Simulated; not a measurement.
# Sr2SiS4: the band gap up the ladder of functionals

One table from this session's results is given with a row withheld; the runs are named, their logs left out.

The runs shown are made with an electronic-structure code. PAW datasets, plane waves. Computed at 0 K without zero-point motion; spin polarisation is off.

**Starting point**

The cell was relaxed beforehand with r2SCAN.

Space group P2_1/m (No. 11), monoclinic; a = 6.602 Å, b = 6.659 Å, c = 8.259 Å, β = 108.2° in the conventional setting, 24.64 Å³ an atom. Sr has 6 S at 2.95–3.13 Å; Sr has 8 S at 3.03–3.46 Å; Si has 4 S at 2.12–2.13 Å; S has 1 Si at 2.12 Å and 2 Sr at 3.03–3.16 Å; S has 1 Si at 2.13 Å and 2 Sr at 2.95–3.03 Å.

Coordinates:

```cif
data_structure
_symmetry_space_group_name_H-M 'P2_1/m'
_symmetry_Int_Tables_number 11
_cell_length_a 6.6022
_cell_length_b 6.6593
_cell_length_c 8.2592
_cell_angle_alpha 90.000
_cell_angle_beta 108.235
_cell_angle_gamma 90.000
_cell_volume 344.89
loop_
_atom_site_label
_atom_site_type_symbol
_atom_site_symmetry_multiplicity
_atom_site_Wyckoff_symbol
_atom_site_fract_x
_atom_site_fract_y
_atom_site_fract_z
_atom_site_occupancy
Sr1 Sr 2 e 0.28383 0.75000 0.95176 1
Sr2 Sr 2 e 0.22508 0.75000 0.42941 1
Si1 Si 2 e 0.72115 0.75000 0.79675 1
S1 S 2 e 0.88653 0.75000 0.06189 1
S2 S 2 e 0.91724 0.75000 0.63554 1
S3 S 4 f 0.51011 0.50164 0.73711 1
```

Set-up of the first run:

Contents of input.yaml:

```yaml
crystal:
  lattice:
    - [6.6022011859, 0.0, -0.0018006193]
    - [0.0, 6.6593479523, 0.0]
    - [-2.5823352971, 0.0, 7.8451161583]
  atoms:
    - { symbol: Sr, position: [0.2838337746, 0.75, 0.9517621607] }
    - { symbol: Sr, position: [0.7161662254, 0.25, 0.0482378393] }
    - { symbol: Sr, position: [0.2250788833, 0.75, 0.4294139456] }
    - { symbol: Sr, position: [0.7749211167, 0.25, 0.5705860544] }
    - { symbol: Si, position: [0.72115011, 0.75, 0.7967503038] }
    - { symbol: Si, position: [0.27884989, 0.25, 0.2032496962] }
    - { symbol: S, position: [0.8865334535, 0.75, 0.0618918785] }
    - { symbol: S, position: [0.1134665465, 0.25, 0.9381081215] }
    - { symbol: S, position: [0.9172440433, 0.75, 0.6355429601] }
    - { symbol: S, position: [0.0827559567, 0.25, 0.3644570399] }
    - { symbol: S, position: [0.5101120117, 0.5016423469, 0.7371061559] }
    - { symbol: S, position: [0.4898879883, 0.0016423469, 0.2628938441] }
    - { symbol: S, position: [0.4898879883, 0.4983576531, 0.2628938441] }
    - { symbol: S, position: [0.5101120117, 0.9983576531, 0.7371061559] }
kpoints:
  mp_grid: { grid: [4, 4, 4] }
  band_path:
    path:
      - [0.0, 0.0, 0.0]
      - [-4.294397601071e-35, 0.5, -1.22777190086e-18]
      - [2.485244610304e-20, 0.5, 0.5]
      - [7.596832596834e-21, 1.763380661273e-35, 0.5]
      - [0.0, 0.0, 0.0]
      - [-0.5, 5.117820330787e-19, 0.5]
      - [-0.5, 0.5, 0.5]
      - [-4.294397601071e-35, 0.5, -1.22777190086e-18]
      - [-0.5, 0.5, 3.302870904706e-17]
      - [-0.5, 5.117820330787e-19, 3.302870904706e-17]
      - [0.0, 0.0, 0.0]
    npoints: 10
hamiltonian:
  xc: pbe
scf:
  occupations: { method: fermi_dirac, width: 0.02 }
  n_extra_bands: 7
output:
  forces: true
  stress: true
  eigenvalues: true
```

Steps of the session up to this table: Band structure with PBE; r2SCAN at the same geometry; HSE06; Single point with PBE+SOC; PBE0 at the same geometry.

One table of the session follows, with a row left open; its other results are not shown here.

```
  level  gap (eV)
    PBE      2.96
 r2SCAN      3.40
  HSE06         ?
PBE+SOC      2.96
   PBE0      4.69
```

**Question.** Estimate the row for HSE06.

The run gave: gap (eV): 3.96. In the column «gap (eV)» it lies between r2SCAN (3.40) and PBE0 (4.69).

Meshes: PBE 4×4×4, r2SCAN 4×4×4, HSE06 2×2×2, PBE+SOC 4×4×4, PBE0 2×2×2

PBE+SOC gives the least gap, 2.96 eV, and PBE0 the largest, 4.69 eV. Against HSE06, PBE is short by 1.00 eV, at 75 % of it, and r2SCAN 86 %. PBE0 lies 0.72 eV above HSE06, which differs from it by screening the long-range exchange.

To keep in mind: Warnings in the runs' records: stress scf threshold loose, stress exchange threshold loose.

Run times: 5 timed runs behind this (inputs of 14 atoms) needed 11 to 42 s of wall time each (median 30 s), on one NVIDIA H100 GPU, with 2 threads of AMD EPYC 7R13 (Zen 3). Among them: PBE band structure, 11 s; r2SCAN single point, 30 s; HSE06 single point, 30 s; PBE0 single point, 42 s. The times give a sense of scale, and aren't a controlled comparison. The hosts were shared, and the program was a development build.
